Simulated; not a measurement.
SnS (started from an entry of an open crystallographic database) at its r2SCAN+rVV10 geometry, run in a PAW code at 4 levels of theory. Calculated for a static, non-magnetic cell.

The r2SCAN input:
```yaml
crystal:
  lattice:
    - [2.0303195998, -5.7895527299, 0.0]
    - [2.0303195998, 5.7895527299, 0.0]
    - [0.0, 0.0, 4.0647085407]
  atoms:
    - { symbol: Sn, position: [0.8747459902, 0.1252540098, 0.25] }
    - { symbol: Sn, position: [0.1252540098, 0.8747459902, 0.75] }
    - { symbol: S, position: [0.6524405932, 0.3475594068, 0.25] }
    - { symbol: S, position: [0.3475594068, 0.6524405932, 0.75] }
kpoints:
  mp_grid: { grid: [6, 6, 6] }
  band_path:
    path:
      - [0.0, 0.0, 0.0]
      - [-0.5, 0.5, 0.0]
      - [-0.2807453043, 0.7192546957, 0.0]
      - [0.2807453043, 0.2807453043, 0.0]
      - [0.0, 0.0, 0.5]
      - [0.2807453043, 0.2807453043, 0.5]
      - [-0.2807453043, 0.7192546957, 0.5]
      - [-0.5, 0.5, 0.5]
      - [0.0, 0.5, 0.0]
      - [0.291667, 0.292969, 0.0]
      - [-0.5, -0.5, 0.3333333333]
    npoints: 1
hamiltonian:
  xc: r2scan
scf:
  occupations: { method: fixed }
  n_extra_bands: 5
output:
  forces: true
  stress: true
  eigenvalues: true
  write_density: true
  write_potential: true
  elf: true
  volumetric_format: npy
```

Main results, then, where recorded, the levels near the gap in eV from the Fermi energy (columns number the bands from 0), one row a point of the path (Γ, Y, C₀, Σ₀, Z, A₀, E₀, T, S, Y–C₀ (0.95), T–Y (0.33)):
```
Crystal: 4 atoms, lattice volume = 95.558 Å³
Symmetry: 8 space group operations
Space group: Cmcm (ITA 63)
```
```
Basis set: ecut = 500 eV, 2461 PW (Γ)
Bands: 25, of which v1, the nominal top of the filled ones, is band 20 counted from 1 (19 counted from 0)
k-points: 52 of 216
Free energy (F): -13890.737985 eV
Fermi energy:    8.454585 eV
--- Forces (eV/Å), atoms counted from 1 ---
  atom   1  Sn      0.00000      0.02588      0.00000
  atom   2  Sn      0.00000    -0.02588      0.00000
  atom   3  S       0.00000    -0.01894      0.00000
  atom   4  S       0.00000      0.01894      0.00000
--- Stress (GPa, compression-positive) ---
        0.953932       0.000000       0.000000
        0.000000       0.951621       0.000000
        0.000000       0.000000       0.931252
  P = ⅓ Tr σ = 0.9456 GPa (9.456 kbar)
```
```tsv
band_16	band_17	band_18	band_19	band_20	band_21	band_22
-3.762	-2.699	-2.289	-0.645	3.839	4.389	4.538
-2.700	-2.465	-2.300	-0.771	0.518	3.948	3.949
-2.409	-2.280	-1.456	0.162	1.424	1.526	2.349
-2.409	-2.280	-1.456	0.162	1.424	1.526	2.349
-2.332	-2.332	-0.440	-0.440	1.369	1.369	2.107
-3.753	-3.753	-2.199	-2.199	2.761	2.761	4.951
-3.753	-3.753	-2.199	-2.199	2.761	2.761	4.951
-2.321	-2.321	-1.082	-1.082	2.272	2.272	2.584
-2.442	-2.283	-0.991	-0.030	1.632	1.702	1.744
-2.456	-2.242	-1.556	0.188	1.415	1.530	2.295
-2.642	-2.052	-1.165	0.000	0.979	1.761	2.674
```

The r2SCAN gap is indirect, 0.33 eV (Y–C₀ (0.95 of the way from Y) to Y), below the direct gap of 0.98 eV at T–Y (0.33 of the way from T).

HSE06. Against the first input these blocks differ (the band path and keys that only write files left aside):
```yaml
kpoints:
  mp_grid: { grid: [4, 4, 4] }
hamiltonian:
  xc: hse06
```

```
Basis set: ecut = 420 eV, 1889 PW (Γ)
Bands: 25, of which v1, the nominal top of the filled ones, is band 20 counted from 1 (19 counted from 0)
k-points: 21 of 64
Exchange kernel: α = 0.2500, screened, ω = 0.2079 Å⁻¹, Wigner–Seitz truncation, v(0) = 1039.6580 eV·Å³, q-mesh 4×4×4
hybrid outer 1: dexx = +1.220e-2 eV, tail = 9.83e-5 eV
hybrid outer 2: dexx = +1.369e-6 eV, tail = 3.57e-8 eV, Δε = 3.98e-3 eV, ΔF = 1.82e-2 eV/Å
hybrid outer 3: dexx = +1.032e-9 eV, tail = 1.01e-9 eV, Δε = 5.02e-5 eV, ΔF = 3.46e-5 eV/Å
Free energy (F): -13863.437660 eV
Fermi energy:    8.245095 eV
--- Forces (eV/Å), atoms counted from 1 ---
  atom   1  Sn      0.00000      0.11778      0.00000
  atom   2  Sn      0.00000    -0.11778      0.00000
  atom   3  S       0.00000    -0.06059      0.00000
  atom   4  S       0.00000      0.06059      0.00000
--- Stress (GPa, compression-positive) ---
        0.544478       0.000000       0.000000
        0.000000       0.332173       0.000000
        0.000000       0.000000       0.593913
  P = ⅓ Tr σ = 0.4902 GPa (4.902 kbar)
```
```tsv
band_16	band_17	band_18	band_19	band_20	band_21	band_22
-4.014	-2.874	-2.432	-0.701	4.084	4.879	4.897
-2.871	-2.582	-2.445	-0.837	0.800	4.183	4.425
-2.587	-2.447	-1.524	0.207	1.688	1.894	2.618
-2.587	-2.447	-1.524	0.207	1.688	1.894	2.618
-2.499	-2.499	-0.456	-0.456	1.608	1.608	2.500
-4.005	-4.005	-2.334	-2.334	3.117	3.117	5.288
-4.005	-4.005	-2.334	-2.334	3.117	3.117	5.288
-2.487	-2.487	-1.107	-1.107	2.521	2.521	3.017
-2.618	-2.438	-1.029	0.000	1.917	1.986	2.076
-2.638	-2.407	-1.634	0.232	1.683	1.899	2.632
-2.827	-2.196	-1.235	0.046	1.171	2.090	3.108
```

The HSE06 gap is indirect, 0.57 eV (Y–C₀ (0.95 of the way from Y) to Y), below the direct gap of 1.13 eV at T–Y (0.33 of the way from T). The mean pressure at these positions is +0.5 GPa, compression counted positive. The stress of a hybrid is loosely converged here.

HSE06+SOC. Against the first input these blocks differ (the band path and keys that only write files left aside):
```yaml
kpoints:
  mp_grid: { grid: [4, 4, 4] }
hamiltonian:
  xc: hse06
scf:
  occupations: { method: fermi_dirac, width: 0.02 }
  n_extra_bands: 10
magnetization:
  noncollinear: true
  spin_orbit: true
output:
  eigenvalues: true
```

```
Basis set: ecut = 420 eV, 1889 PW (Γ)
Bands: 50, of which v1, the nominal top of the filled ones, is band 40 counted from 1 (39 counted from 0)
k-points: 21 of 64
Exchange kernel: α = 0.2500, screened, ω = 0.2079 Å⁻¹, Wigner–Seitz truncation, v(0) = 1039.6580 eV·Å³, q-mesh 4×4×4
hybrid outer 1: dexx = +1.228e-2 eV, tail = 1.05e-4 eV
hybrid outer 2: dexx = +1.404e-6 eV, tail = 1.15e-7 eV, Δε = 4.90e-3 eV
Free energy (F): -13859.286722 eV
Fermi energy:    8.643728 eV
```
```tsv
band_32	band_33	band_34	band_35	band_36	band_37	band_38	band_39	band_40	band_41	band_42	band_43	band_44	band_45
-4.405	-4.405	-3.290	-3.290	-2.830	-2.830	-1.100	-1.100	3.682	3.682	4.388	4.388	4.470	4.470
-3.289	-3.289	-2.980	-2.980	-2.845	-2.845	-1.239	-1.239	0.386	0.386	3.783	3.783	3.991	3.991
-2.994	-2.994	-2.849	-2.849	-1.930	-1.930	-0.193	-0.193	1.162	1.162	1.580	1.580	2.196	2.196
-2.994	-2.994	-2.849	-2.849	-1.930	-1.930	-0.193	-0.193	1.162	1.162	1.580	1.580	2.196	2.196
-2.903	-2.903	-2.903	-2.903	-0.856	-0.856	-0.856	-0.856	1.166	1.166	1.166	1.166	2.114	2.114
-4.444	-4.444	-4.382	-4.382	-2.755	-2.755	-2.714	-2.714	2.642	2.642	2.765	2.765	4.875	4.875
-4.444	-4.444	-4.382	-4.382	-2.755	-2.755	-2.714	-2.714	2.642	2.642	2.765	2.765	4.875	4.875
-2.888	-2.888	-2.888	-2.888	-1.516	-1.516	-1.516	-1.516	2.072	2.072	2.072	2.072	2.601	2.601
-3.021	-3.021	-2.843	-2.843	-1.433	-1.433	-0.400	-0.400	1.392	1.392	1.552	1.552	1.777	1.777
-3.045	-3.045	-2.810	-2.810	-2.041	-2.041	-0.167	-0.167	1.152	1.152	1.585	1.585	2.259	2.259
-3.231	-3.231	-2.601	-2.601	-1.646	-1.646	-0.356	-0.356	0.738	0.738	1.682	1.682	2.725	2.725
```

With HSE06+SOC the valence top lies at Y–C₀ (0.95 of the way from Y) and the conduction bottom at Y, 0.55 eV higher; the smallest vertical gap, at T–Y (0.33 of the way from T), is 1.09 eV.

Task: Another run on the same cell gave
```
Basis set: ecut = 420 eV, 1889 PW (Γ)
Bands: 25, of which v1, the nominal top of the filled ones, is band 20 counted from 1 (19 counted from 0)
k-points: 21 of 64
hybrid outer 1: dexx = +2.129e-2 eV, tail = 1.14e-4 eV
hybrid outer 2: dexx = +2.579e-6 eV, tail = 4.95e-8 eV, Δε = 4.49e-3 eV, ΔF = 1.91e-2 eV/Å
hybrid outer 3: dexx = +1.342e-9 eV, tail = 6.94e-10 eV, Δε = 3.80e-5 eV, ΔF = 3.01e-4 eV/Å
Free energy (F): -13862.301884 eV
Fermi energy:    7.947558 eV
--- Forces (eV/Å), atoms counted from 1 ---
  atom   1  Sn      0.00000      0.13573      0.00000
  atom   2  Sn      0.00000    -0.13573      0.00000
  atom   3  S       0.00000    -0.08539      0.00000
  atom   4  S       0.00000      0.08539      0.00000
--- Stress (GPa, compression-positive) ---
        0.613107       0.000000       0.000000
        0.000000       0.233429       0.000000
        0.000000       0.000000       0.723917
  P = ⅓ Tr σ = 0.5235 GPa (5.235 kbar)
```
```tsv
band_16	band_17	band_18	band_19	band_20	band_21	band_22
-4.108	-2.965	-2.511	-0.758	4.729	5.555	5.556
-2.961	-2.633	-2.525	-0.897	1.401	4.828	5.100
-2.647	-2.501	-1.591	0.254	2.240	2.499	3.260
-2.647	-2.501	-1.591	0.254	2.240	2.499	3.260
-2.558	-2.558	-0.471	-0.471	2.207	2.207	3.124
-4.115	-4.115	-2.401	-2.401	3.768	3.768	5.942
-4.115	-4.115	-2.401	-2.401	3.768	3.768	5.942
-2.549	-2.549	-1.124	-1.124	3.121	3.121	3.648
-2.678	-2.496	-1.058	0.000	2.515	2.596	2.692
-2.696	-2.459	-1.711	0.298	2.220	2.502	3.244
-2.892	-2.248	-1.294	0.140	1.662	2.710	3.732
```
Which level of theory and mesh gave it?

Result: It is PBE0, judged by the exchange loop and the size of the gap (a near hybrid could fit too), on 4×4×4; the blocks that differ from the first input, but for the band path:
```yaml
kpoints:
  mp_grid: { grid: [4, 4, 4] }
hamiltonian:
  xc: pbe0
```
The PBE0 gap is indirect, 1.10 eV (Y–C₀ (0.95 of the way from Y) to Y), below the direct gap of 1.52 eV at T–Y (0.33 of the way from T). The mean pressure at these positions is +0.5 GPa, compression counted positive. The stress of a hybrid is loosely converged here.

Small level splittings and stresses of the hybrids carry the error of their coarser meshes.

Totals of different functionals, or with and without spin-orbit coupling, can't be compared.

Only the levels marked +SOC include spin-orbit coupling.

The meshes of the hybrids are coarse, so their gaps aren't converged to the digits shown.

Cost: 7 timed runs behind this (inputs of 4 atoms) took 4.6 s to 6.1 min of wall time each (median 55 s), on 4 threads of Arm Neoverse V1. For example: PBE band structure, 4.6 s; r2SCAN single point, 7.8 s; r2SCAN+rVV10 relaxation, 55 s; PBE0 single point, 73 s; HSE06 single point, 74 s. Launch command: `dft run input.yaml --threads 4 --pin off --max-ram 7372MiB --backend cpu --events-out ev --progress --plain --runs-dir out`. This isn't a like-for-like benchmark. The hosts were shared with other jobs. The program was a development build.
